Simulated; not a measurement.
**Sn: relaxing cell and atoms and phonons**

Aim: for Sn, 2 runs in a chain (relaxing cell and atoms and phonons).

Program: an electronic-structure code. Level of theory: DFT PBEsol, scalar-relativistic, plane waves, PAW. These are calculated values, not measurements.

**Experimental background.**

White tin ($\beta$-Sn): measured values

Q: Which phase is meant, and what are its cell and bond lengths?
A: The phase is metallic white tin, tetragonal $I4_1/amd$, which survives metastably at low temperature, where grey tin is stable. Rietveld refinement of the tin in a ball-milled Si-Ni-Sn-Al composite gives $a = 5.8303 \pm 0.0002$ Å and $c = 3.1822 \pm 0.0001$ Å [7, 8]. Scanning 3DXRD on a whisker from a tin coating on copper gives smaller averages, 5.812 and 3.170 Å, which the source warns may not be stress-free [9]; the composite agrees better with the usual 5.83 and 3.18 Å. EXAFS on bulk tin at room temperature finds four neighbours at 3.02 Å and two at 3.18 Å [10]. Thermal expansion up to room temperature lengthens the cell by some tenths of a per cent over a static one, more along $c$ than along $a$.

Q: At what temperature does it become superconducting?
A: Resistance falls sharply to zero at 3.8 K in a film grown by molecular beam epitaxy on an InAlSb buffer [1]. Magnetometry on a $^{119}$Sn foil gives $3.85 \pm 0.05$ K [2]. Both lie slightly above the usual bulk value of 3.7 K.

Q: What is the $^{119}$Sn isomer shift?
A: At room temperature, relative to BaSnO$_3$, it is $2.56 \pm 0.01$ mm/s for $\beta$-Sn in a decomposed Sr-Sn-O sample [3] and $2.56 \pm 0.02$ mm/s for bulk metal [5]. A 30 nm polycrystalline film on SiO$_2$/Si gives $2.64 \pm 0.01$ mm/s relative to SnO$_2$ [4]. The two oxides have nearly the same zero, so the choice of reference does not explain the difference. A value quoted from earlier work is 2.60 mm/s at 4.2 K [3].

Q: How does the Knight shift respond to pressure?
A: NMR on high-purity powder gives the perpendicular component for $^{119}$Sn minus the $^{63}$Cu shift of copper metal. At 4.2 K this difference falls from 0.439% at ambient pressure to 0.342% at 9.33 GPa; at room temperature it falls from 0.463% to 0.363% at 8.89 GPa [11]. The copper shift must be added to obtain that of tin itself.

Q: What is known of its vibrations and its reaction with lithium?
A: The film on InAlSb shows a Raman peak at 125 cm$^{-1}$, assigned to the optical phonon of $\beta$-Sn [1]. In lithium cells at room temperature, the plateau assigned to Li$_2$Sn$_5$ formation lies at 0.64 V against Li/Li$^+$ [6]. Being measured under current during lithiation, it lies below the equilibrium voltage.

Sources

[1] "Controlling structural phases of Sn through lattice engineering" (2024, arXiv:2407.17609)
[2] "The influence of phonon softening on the superconducting critical temperature of Sn nanostructures" (2020, doi:10.1038/s41598-020-62617-4)
[3] "Negative ionic states of tin in the oxide superconductor Sr$_{3-x}$SnO revealed by M\"{o}ssbauer spectroscopy" (2019, arXiv:1911.12934)
[4] "Structural and electronic properties of the pure and stable elemental 3D topological Dirac semimetal $\alpha$-Sn" (2019, arXiv:1912.01470)
[5] "Role of Structure and Composition on the Performances of P-Type Tin Oxide Thin-Film Transistors Processed at Low-Temperatures" (2019, doi:10.3390/nano9030320)
[6] "Structural and Electrochemical Properties of Type VIII Ba8Ga16−δSn30+δ Clathrate (δ ≈ 1) during Lithiation" (2021, doi:10.1021/acsami.1c07240)
[7] "Role of silicon and carbon on the structural and electrochemical properties of Si-Ni$_{3.4}$Sn$_4$-Al-C anodes for Li-ion batteries" (2020, arXiv:2006.12552)
[8] "Impact of Surface Chemistry of Silicon Nanoparticles on the Structural and Electrochemical Properties of Si/Ni3.4Sn4 Com-posite Anode for Li-Ion Batteries" (2021, arXiv:2101.01560)
[9] "Scanning 3DXRD Measurement of Grain Growth, Stress, and Formation of Cu6Sn5 around a Tin Whisker during Heat Treatment" (2019, doi:10.3390/ma12030446)
[10] "Metallic tin quantum sheets confined in graphene toward high-efficiency carbon dioxide electroreduction" (2016, doi:10.1038/ncomms12697)
[11] "Space efficient opposed-anvil high-pressure cell and its application to optical and NMR measurements up to 9 GPa" (2009, arXiv:0910.1767)

Compared below:

A printed reference work, data compilation reports, for a bulk crystal of Sn: lattice constant a 5.8315 Å.

“Diffuse scattering in metallic tin polymorphs”, 2013, arxiv:1310.3080 quotes, for a bulk crystal of Sn: lattice constant c 3.182 Å.

The results are compared with them further down.

## Step 1: The structure to begin with

Symmetry: I4_1/amd, No. 141, tetragonal system. The conventional cell has a = 5.830 Å, b = 5.830 Å, c = 3.180 Å, α = 90.00°, β = 90.00°, γ = 90.00°. Around Sn (site symmetry -4m2) lie 6 Sn at 3.02 to 3.18 Å.

Structure file:

```
Sn
1.0
    -2.91500    2.91500    1.59000
     2.91500   -2.91500    1.59000
     2.91500    2.91500   -1.59000
Sn
2
Direct
  0.00000 0.00000 0.00000
  0.25000 0.75000 0.50000
```

## Step 2: Relaxing cell and atoms: Sn, no spin

input.yaml

```yaml
crystal:
  lattice:
    - [-2.915, 2.915, 1.59]
    - [2.915, -2.915, 1.59]
    - [2.915, 2.915, -1.59]
  atoms:
    - { symbol: Sn, position: [0.0, 0.0, 0.0] }
    - { symbol: Sn, position: [0.25, 0.75, 0.5] }
scf:
  occupations: { method: gaussian, width: 0.05 }
output:
  forces: true
  stress: true
hamiltonian:
  xc: pbesol
kpoints:
  mp_grid: { grid: [14, 14, 14], shift: [0.5, 0.5, 0.5] }
relax:
  f_tol: 0.002
  cell: { stress_tol: 0.02 }
```

On the command line:

```sh
> dft run input.yaml --threads 4 --pin off --max-ram 8192MiB --backend cpu --events-out ev --progress --plain --runs-dir out
```

What it wrote:

```text
Warning: RAYON_NUM_THREADS=4 ignored (pool sized by the plan → 4); use --threads N
Engine: dft, x86_64-unknown-linux-gnu
Pseudopotentials: kind: paw
Pseudopotential: Sn, paw, valence charge 14, recommended cutoff 420 eV (normal), Sn.paw
Functional definition: PBEsol
  exchange = pbesol_x
  correlation = pbesol_c
Crystal: 2 atoms, lattice volume = 54.042 Å³
Basis set: ecut = 420 eV, 1061 PW (Γ), exchange–correlation on 60×60×60 points (8 copies of the dense FFT grid, shifted against one another)
Bands: 18, of which v1, the nominal top of the filled ones, is band 14 counted from 1 (13 counted from 0)
Symmetry: 16 space group operations
Space group: I41/amd (ITA 141), of the structure as read, at distance tolerance 3.8e-5 Å
k-points: 240 of 2744
Non-local potential: Sn, projectors of the file, l = 0: 2, l = 1: 2, l = 2: 2, l = 3: 2
PAW form: soft (Blöchl's): semilocal exchange-correlation on the pseudo side does not see the compensation charge
PAW frozen core: Sn, regenerated for the run's functional, and the local potential with it (the file was generated under x = pbe(κ = 0.804, μ = 0.2195149727645171), c = pbe(β = 0.06672455060314922))
PAW one-centre angular grid: Sn, 590 points (default); XC on 64 Gauss nodes
Initial density: superposition of atomic densities (neutral atoms: chi_scale 0, normalization atom), corrected by the library's trained network
Initial wavefunctions: pseudopotential atomic-orbital guess
Functional: x = pbesol(κ = 0.804, μ = 0.12345679012345678), c = pbesol(β = 0.046)
SCF iter   1: F=—  HF=-11899.564560 eV  |F-HF|=—  |Δ(HF+E_count)|=         —  Δρ=2.52e-3  dr2=2.39e-3  ethr=1.77e-3  ⟨swp⟩=6.0  Hψ=21989  notcnv=0
preconditioner: auto → Kerker (q_TF=auto, 2.445 Å⁻¹)  [metal: Δε(μ)=0.013 eV  Ē_g=20.158 eV  σ=0.050 eV  W_gap=0.14  n_scr=16 (ndim 8)  ℏωp=26.7 eV  f_vac=0.000  D(μ)=0.71/eV (n_scr^D=4)]
SCF iter   2: F=—  HF=-11899.561640 eV  |F-HF|=—  |Δ(HF+E_count)|=   2.92e-3  Δρ=1.60e-3  dr2=9.94e-4  ethr=8.54e-6  ⟨swp⟩=2.2  Hψ=8616  notcnv=0  defer=2
SCF iter   3: F=—  HF=-11899.561371 eV  |F-HF|=—  |Δ(HF+E_count)|=   2.69e-4  Δρ=7.39e-4  dr2=1.58e-4  ethr=3.55e-6  ⟨swp⟩=2.0  Hψ=7688  notcnv=0  defer=2
SCF iter   4: F=—  HF=-11899.561247 eV  |F-HF|=—  |Δ(HF+E_count)|=   1.24e-4  Δρ=3.06e-4  dr2=3.81e-5  ethr=5.64e-7  ⟨swp⟩=2.0  Hψ=7638  notcnv=0  defer=2
SCF iter   5: F=—  HF=-11899.561233 eV  |F-HF|=—  |Δ(HF+E_count)|=   1.40e-5  Δρ=1.77e-4  dr2=1.26e-5  ethr=1.36e-7  ⟨swp⟩=2.0  Hψ=7384  notcnv=0  defer=2
SCF iter   6: F=—  HF=-11899.561227 eV  |F-HF|=—  |Δ(HF+E_count)|=   6.16e-6  Δρ=6.42e-5  dr2=1.54e-6  ethr=4.49e-8  ⟨swp⟩=2.1  Hψ=6775  notcnv=0  defer=2
SCF iter   7: F=-11899.561226 eV  HF=-11899.561226 eV  |F-HF|=8.85e-8  |Δ(HF+E_count)|=   8.33e-7  Δρ=1.55e-5  dr2=7.14e-8  ethr=3.57e-10  ⟨swp⟩=3.6  Hψ=19700  notcnv=0
SCF 1 converged in 7 iterations: F = -11899.561226 eV  dr2 = 7.14e-8
relax step   1: F+E_penalty+E_count = -11899.56122584 eV  Δ(F+E_penalty+E_count) = +0.000e0 eV  max|allowed force component| = 6.939e-18 eV/Å  Δτ_max = 0.0000 Å  P = -0.270 GPa  Ω = 54.042 Å³  (7 SCF iters, dr2 threshold 1.00e-7 eV, accepted)
Crystal: 2 atoms, lattice volume = 53.659 Å³
Initial density: handed on by an earlier stage of this run
Initial wavefunctions: those handed on with the density
iter 1 solved again at ethr=5.61e-8 eV; its pass at ethr=3.10e-3 eV (dr2=1.57e-5 eV) is discarded
SCF iter   1: F=—  HF=-11899.561595 eV  |F-HF|=—  |Δ(HF+E_count)|=         —  Δρ=1.97e-4  dr2=1.76e-5  ethr=5.61e-8  ⟨swp⟩=3.0  Hψ=28586  notcnv=0
preconditioner: auto → Kerker (q_TF=auto, 2.448 Å⁻¹)  [metal: Δε(μ)=0.023 eV  Ē_g=20.244 eV  σ=0.050 eV  W_gap=0.26  n_scr=16 (ndim 8)  ℏωp=26.8 eV  f_vac=0.000  D(μ)=0.64/eV (n_scr^D=0)]
SCF iter   2: F=—  HF=-11899.561593 eV  |F-HF|=—  |Δ(HF+E_count)|=   1.26e-6  Δρ=1.30e-4  dr2=7.27e-6  ethr=5.61e-8  ⟨swp⟩=1.0  Hψ=4320  notcnv=0
SCF iter   3: F=—  HF=-11899.561593 eV  |F-HF|=—  |Δ(HF+E_count)|=   2.96e-7  Δρ=2.22e-5  dr2=2.70e-7  ethr=2.60e-8  ⟨swp⟩=1.0  Hψ=4320  notcnv=0
SCF iter   4: F=-11899.561593 eV  HF=-11899.561593 eV  |F-HF|=2.53e-9  |Δ(HF+E_count)|=   1.48e-8  Δρ=5.64e-6  dr2=1.79e-8  ethr=7.14e-10  ⟨swp⟩=4.3  Hψ=14473  notcnv=0
SCF 2 converged in 4 iterations: F = -11899.561593 eV  dr2 = 1.79e-8
relax step   2: F+E_penalty+E_count = -11899.56159310 eV  Δ(F+E_penalty+E_count) = -3.673e-4 eV  max|allowed force component| = 1.388e-17 eV/Å  Δτ_max = 0.0000 Å  P = +0.131 GPa  Ω = 53.659 Å³  energy of the carried Pulay correction = +7.903e-5 eV  (4 SCF iters, dr2 threshold 2.00e-7 eV, accepted)
Crystal: 2 atoms, lattice volume = 53.759 Å³
iter 1 solved again at ethr=4.16e-9 eV; its pass at ethr=3.10e-3 eV (dr2=1.17e-6 eV) is discarded
SCF iter   1: F=—  HF=-11899.561643 eV  |F-HF|=—  |Δ(HF+E_count)|=         —  Δρ=4.51e-5  dr2=9.44e-7  ethr=4.16e-9  ⟨swp⟩=3.0  Hψ=28512  notcnv=0
preconditioner: auto → Kerker (q_TF=auto, 2.447 Å⁻¹)  [metal: Δε(μ)=0.023 eV  Ē_g=20.239 eV  σ=0.050 eV  W_gap=0.25  n_scr=16 (ndim 8)  ℏωp=26.8 eV  f_vac=0.000  D(μ)=0.62/eV (n_scr^D=0)]
SCF iter   2: F=—  HF=-11899.561643 eV  |F-HF|=—  |Δ(HF+E_count)|=   1.06e-7  Δρ=2.99e-5  dr2=4.12e-7  ethr=3.37e-9  ⟨swp⟩=1.0  Hψ=4320  notcnv=0
SCF iter   3: F=-11899.561643 eV  HF=-11899.561643 eV  |F-HF|=3.47e-9  |Δ(HF+E_count)|=   1.69e-8  Δρ=4.89e-6  dr2=1.60e-8  ethr=4.40e-10  ⟨swp⟩=3.6  Hψ=15196  notcnv=0
SCF 3 converged in 3 iterations: F = -11899.561643 eV  dr2 = 1.60e-8
relax step   3: F+E_penalty+E_count = -11899.56164319 eV  Δ(F+E_penalty+E_count) = -5.009e-5 eV  max|allowed force component| = 6.939e-18 eV/Å  Δτ_max = 0.0000 Å  P = +0.025 GPa  Ω = 53.759 Å³  energy of the carried Pulay correction = +5.832e-5 eV  (3 SCF iters, dr2 threshold 1.23e-7 eV, accepted)
Crystal: 2 atoms, lattice volume = 53.781 Å³
iter 1 solved again at ethr=2.81e-9 eV; its pass at ethr=3.10e-3 eV (dr2=7.88e-7 eV) is discarded
SCF iter   1: F=—  HF=-11899.561661 eV  |F-HF|=—  |Δ(HF+E_count)|=         —  Δρ=5.19e-5  dr2=2.08e-6  ethr=2.81e-9  ⟨swp⟩=3.0  Hψ=28572  notcnv=0
eigensolver tolerance schedule calibrated: the retry pair's looser diagonalisation under-reported the residual by θ = 0.62 (0.10/decade); ethr = c·dr2/N_el runs at the constant in force after the calibration composes with the one it found (an armed cap, an earlier calibration), c = 9.4e-2
preconditioner: auto → Kerker (q_TF=auto, 2.447 Å⁻¹)  [metal: Δε(μ)=0.032 eV  Ē_g=20.238 eV  σ=0.050 eV  W_gap=0.34  n_scr=16 (ndim 8)  ℏωp=26.8 eV  f_vac=0.000  D(μ)=0.57/eV (n_scr^D=0)]
SCF iter   2: F=—  HF=-11899.561661 eV  |F-HF|=—  |Δ(HF+E_count)|=   4.36e-7  Δρ=3.51e-5  dr2=9.96e-7  ethr=2.81e-9  ⟨swp⟩=1.0  Hψ=4320  notcnv=0
SCF iter   3: F=-11899.561660 eV  HF=-11899.561660 eV  |F-HF|=2.01e-9  |Δ(HF+E_count)|=   3.03e-7  Δρ=3.78e-6  dr2=6.44e-9  ethr=6.59e-11  ⟨swp⟩=3.9  Hψ=17828  notcnv=0
SCF 4 converged in 3 iterations: F = -11899.561660 eV  dr2 = 6.44e-9
relax step   4: F+E_penalty+E_count = -11899.56166037 eV  Δ(F+E_penalty+E_count) = -1.718e-5 eV  max|allowed force component| = 6.939e-18 eV/Å  Δτ_max = 0.0000 Å  P = +0.002 GPa  Ω = 53.781 Å³  energy of the carried Pulay correction = +5.392e-5 eV  (3 SCF iters, dr2 threshold 1.96e-8 eV, accepted)
Initial wavefunctions: pseudopotential atomic-orbital guess (no wavefunctions were taken with the density)
iter 1 solved again at ethr=4.44e-7 eV; its pass at ethr=3.10e-3 eV (dr2=1.24e-4 eV) is discarded
SCF iter   1: F=—  HF=-11899.561608 eV  |F-HF|=—  |Δ(HF+E_count)|=         —  Δρ=6.77e-6  dr2=9.00e-9  ethr=4.44e-7  ⟨swp⟩=2.7  Hψ=31886  notcnv=0
eigensolver tolerance schedule: the retry pair's looser diagonalisation over-reported the residual by 13816.99 of it (diagonalisation noise at an unbounded share of the residual, at the tolerance the schedule requests for it); recorded, not acted on — ethr = c·dr2/N_el stays at c = 1.0e-1
SCF iter   2: F=—  HF=-11899.561608 eV  |F-HF|=—  |Δ(HF+E_count)|=   1.92e-7  Δρ=4.08e-6  dr2=4.42e-9  ethr=3.21e-11  ⟨swp⟩=3.3  Hψ=8906  notcnv=0
SCF iter   3: F=—  HF=-11899.561608 eV  |F-HF|=—  |Δ(HF+E_count)|=   1.88e-9  Δρ=1.33e-6  dr2=5.20e-10  ethr=1.58e-11  ⟨swp⟩=2.0  Hψ=7684  notcnv=0
SCF iter   4: F=—  HF=-11899.561608 eV  |F-HF|=—  |Δ(HF+E_count)|=  3.64e-10  Δρ=3.36e-7  dr2=7.85e-11  ethr=1.86e-12  ⟨swp⟩=2.0  Hψ=7685  notcnv=0
SCF iter   5: F=—  HF=-11899.561608 eV  |F-HF|=—  |Δ(HF+E_count)|=  1.09e-11  Δρ=1.65e-7  dr2=1.62e-11  ethr=1.00e-12  ⟨swp⟩=1.0  Hψ=4320  notcnv=0
SCF iter   6: F=-11899.561608 eV  HF=-11899.561608 eV  |F-HF|=3.64e-12  |Δ(HF+E_count)|=    0.00e0  Δρ=6.12e-8  dr2=1.28e-12  ethr=1.00e-12  ⟨swp⟩=4.4  Hψ=17419  notcnv=0
SCF 5 converged in 6 iterations: F = -11899.561608 eV  dr2 = 1.28e-12
relax step   5: F+E_penalty+E_count = -11899.56160805 eV  Δ(F+E_penalty+E_count) = +5.232e-5 eV  max|allowed force component| = 6.939e-18 eV/Å  Δτ_max = 0.0000 Å  P = +0.002 GPa  Ω = 53.781 Å³  stress off target by 4.48e-3 GPa  SCF on the basis re-selected at this cell (its energy is not comparable with the rows above)  (6 SCF iters)
basis re-selected at this cell: Δ(F+E_penalty+E_count) = +5.232e-5 eV, ΔP = +0.000 GPa vs the last step (what re-selecting the basis moved, of the pressure what is left beyond the Pulay correction that the steps carried, after the strain that the cell walked since its last selection, with what the two solves' SCF thresholds leave and, on support functions, any second-order correction that the steps lacked; it is no measure of the basis error at this ecutwfc). This SCF's stress stands 4.48e-3 GPa from its target on what of the cell is left free (relax.cell.stress_tol is 2.00e-2 GPa) and its largest allowed force component is 6.94e-18 eV/Å (relax.f_tol is 2.00e-3 eV/Å): within both
SCF converged after 6 iterations
Free energy (F): -11899.561608 eV
Harris-Foulkes:  -11899.561608 eV  (|F-HF|=3.64e-12)
Internal energy: -11899.560890 eV  (E = F + TS)
E sigma→0 (E₀):  -11899.561249 eV
Entropy (-TS):   -0.000718 eV (-0.359 meV/atom)
Fermi energy:    10.699405 eV
--- Per-component energies (eV) ---
  E_band       = -163.376335
  E_kinetic    = 374.502853
  E_local      = -1690.741975  (includes V_loc(G=0)·N_el)
  E_nonlocal   = -61.118418
  E_hartree    = 1058.614015
  E_xc         = -758.970055
  E_vxc        = -194.434238  (∫ρ·V_xc dr)
  E_paw        = -8129.821310  (= ΣΔE_a)
  E_vpaw       = -708.812565  (= ΣTr[D̂ρ^β])
  E_aug_tail   = -0.000001  (compensation charges beyond the density's cutoff)
  E_ewald      = -2692.595679
  E_core_change = 0.569680  (= ΣΔE_core)
  E_smearing   = -0.000718  (= −TS)
  E_closure    = 0.000000  (closes the sum)
  Σ components = -11899.561608   (vs F -11899.561608, Δ=0.00e0)
--- Forces (eV/Å), atoms counted from 1 ---
  atom   1  Sn     0.00000000    -0.00000000     0.00000000
  atom   2  Sn     0.00000000    -0.00000000     0.00000000
  max |Σ_I F_I| component: 2.78e-17 eV/Å
--- Stress (GPa, compression-positive) ---
        0.004477      -0.000000       0.000000
       -0.000000       0.004477       0.000000
        0.000000       0.000000      -0.001494
  P = ⅓ Tr σ = 0.0025 GPa (0.025 kbar)
--- Relaxed structure (4 steps of the walk, 4 accepted, 1 SCFs on fresh bases) ---
  F+E_penalty+E_count = -11899.56160805 eV   max|allowed force component| = 6.939e-18 eV/Å   (the final SCF, on the basis selected at the relaxed cell)
  cell:  # Å, volume = 53.7813 Å³
    - [-2.9049746363932765, 2.9049746363932765, 1.5932592281176055]
    - [2.9049746363932765, -2.9049746363932765, 1.5932592281176055]
    - [2.9049746363932765, 2.9049746363932765, -1.5932592281176055]
  atoms:
    - { symbol: Sn, position: [4.129352367897161e-36, 2.580845229935725e-36, 6.710197597832886e-36] }
    - { symbol: Sn, position: [0.24999999999999997, 0.75, 0.49999999999999994] }
```

Wall time 12 s (4 threads of Intel Xeon Platinum 8259CL at 2.50GHz (Skylake/Cascade Lake), shared host); peak memory 0.54 GiB.

Relaxation path:

```
step  E - E(step 1) (eV/cell)  largest force component (eV/Å)  pressure (GPa)  volume (Å³)
   1                   0.0000                          0.0000           -0.27        54.04
   2                  -0.0004                          0.0000            0.13        53.66
   3                  -0.0004                          0.0000            0.02        53.76
   4                  -0.0004                          0.0000            0.00        53.78
   5                  -0.0004                          0.0000            0.00        53.78
```

Step 1 is the start. Step 5 repeats the geometry before it on a plane-wave basis chosen anew for that cell, so its energy need not be comparable with the rows above.

Lengths and angles in the start's conventional setting:

|  | before | after | change |
| --- | --- | --- | --- |
| a (Å) | 5.830 | 5.810 | -0.3 % |
| b (Å) | 5.830 | 5.810 | -0.3 % |
| c (Å) | 3.180 | 3.187 | +0.2 % |
| volume (Å³/atom) | 27.02 | 26.89 | -0.5 % |
| shortest distance (Å) | 3.021 | 3.012 | -0.3 % |
| space group (0.01 Å) | I4_1/amd | I4_1/amd | same |

Forces and stress were held to the start's 16 operations: a distortion of lower symmetry was not tested.

[end of part 1 of 2]
